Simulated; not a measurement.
**Zn on a Cd site in CdTe, calculated**

Computed with a plane-wave PAW code (scalar-relativistic, PAW set soft_2): PBE, no spin polarisation, 420 eV cutoff, k-mesh 2×2×2 shifted by half a step.

The relaxed host crystal (Kohn–Sham gap 0.58 eV):

```cif
data_structure
_symmetry_space_group_name_H-M 'P 1'
_symmetry_Int_Tables_number 1
_cell_length_a 4.6811
_cell_length_b 4.6811
_cell_length_c 4.6811
_cell_angle_alpha 60.000
_cell_angle_beta 60.000
_cell_angle_gamma 60.000
_cell_volume 72.53
loop_
_atom_site_label
_atom_site_type_symbol
_atom_site_fract_x
_atom_site_fract_y
_atom_site_fract_z
_atom_site_occupancy
Cd1 Cd 0.00000 0.00000 0.00000 1
Te1 Te 0.25000 0.25000 0.25000 1
```

Supercell of 32 atoms, rows of the matrix [[1,1,1],[1,-3,1],[1,1,-3]] times the cell vectors; Zn on a Cd site at (0.000, 0.000, 0.000) in fractions of the cell above. Atoms are relaxed at the host's cell.

Distances from the Zn atom (Å), by shell of the perfect crystal:

```csv
shell,perfect crystal,"relaxed, charge 0"
4 Te,2.87,2.72
```

```tsv
charge	gap of the cell on the mesh (eV)	carriers
0	2.14	none in the bands
```

On this mesh the host's own supercell has a gap of 2.17 eV.

Formation energy of the neutral defect: 0.07 eV, taking atoms from and to the elements' standard states (no corrections for gases), so it belongs to those chemical potentials alone.

Relaxed cell at charge 0:

```
CdTe Zn_Cd charge 0
1.0
     6.6200    6.6200    6.6200
    -6.6200    6.6200   -6.6200
    -6.6200   -6.6200    6.6200
Zn Cd Te
1 15 16
Direct
  0.0000 0.0000 0.0000
  0.0000 0.7521 0.2472
  0.2472 0.7521 0.0000
  0.0000 0.5000 0.5000
  0.2479 0.4950 0.2479
  0.5000 0.5000 0.0000
  0.0000 0.2472 0.7521
  0.2479 0.2479 0.4950
  0.4950 0.2479 0.2479
  0.7521 0.2472 0.0000
  0.2472 0.0000 0.7521
  0.5000 0.0000 0.5000
  0.7521 0.0000 0.2472
  0.5050 0.7528 0.7528
  0.7528 0.7528 0.5050
  0.7528 0.5050 0.7528
  0.2370 0.0000 0.0000
  0.2495 0.7471 0.2495
  0.4976 0.7505 0.0000
  0.2529 0.5024 0.5024
  0.5024 0.5024 0.2529
  0.7505 0.4976 0.0000
  0.2495 0.2495 0.7471
  0.5024 0.2529 0.5024
  0.7471 0.2495 0.2495
  0.0000 0.2370 0.0000
  0.4976 0.0000 0.7505
  0.7505 0.0000 0.4976
  0.0000 0.0000 0.2370
  0.7630 0.7630 0.7630
  0.0000 0.7505 0.4976
  0.0000 0.4976 0.7505
```

Caveats: semilocal functionals make gaps too small, which shifts levels too; small supercell, so energies and levels can be off by tenths of an eV; the atoms kept the symmetry of the start, so a distorted state could lie lower.

Zinc replaces cadmium isovalently: both metals supply two s electrons to the bonds with tellurium, so the neutral substitution leaves no carriers in the bands. Its main effect is structural. The four neighbouring Te atoms move inward, from 2.87 to 2.72 Å, because Zn has the smaller covalent radius. The surrounding CdTe network resists a full contraction to the bond length of ZnTe, as is familiar from zinc-blende alloys, where each cation largely keeps its own bond length.

The gaps of 2.14 and 2.17 eV far exceed the host's 0.58 eV because the shifted mesh misses the zone centre, where CdTe has its direct gap. Their slight decrease therefore doesn't contradict the known widening of the gap on alloying with Zn. The small formation energy probably reflects a near balance between stronger Zn–Te bonding and the elastic cost of the misfit. Being referred to the elemental metals, it is not a mixing energy with ZnTe and doesn't settle miscibility.

Run times: 4 of the runs behind this (inputs of 2 to 32 atoms) took 2.1 to 81 s of wall time each, on 8 threads of Arm Neoverse V1. For example: PBE cell relaxation (2 atoms), 2.2 s; PBE single point (32 atoms), 25 s; PBE relaxation (32 atoms), 81 s. Launch command: `dft run input.yaml --threads 8 --pin off --max-ram 16384MiB --backend cpu --events-out ev --progress --plain --runs-dir out`. Each time covers all that its run computed. The machines were shared with other jobs. The program was a development build.
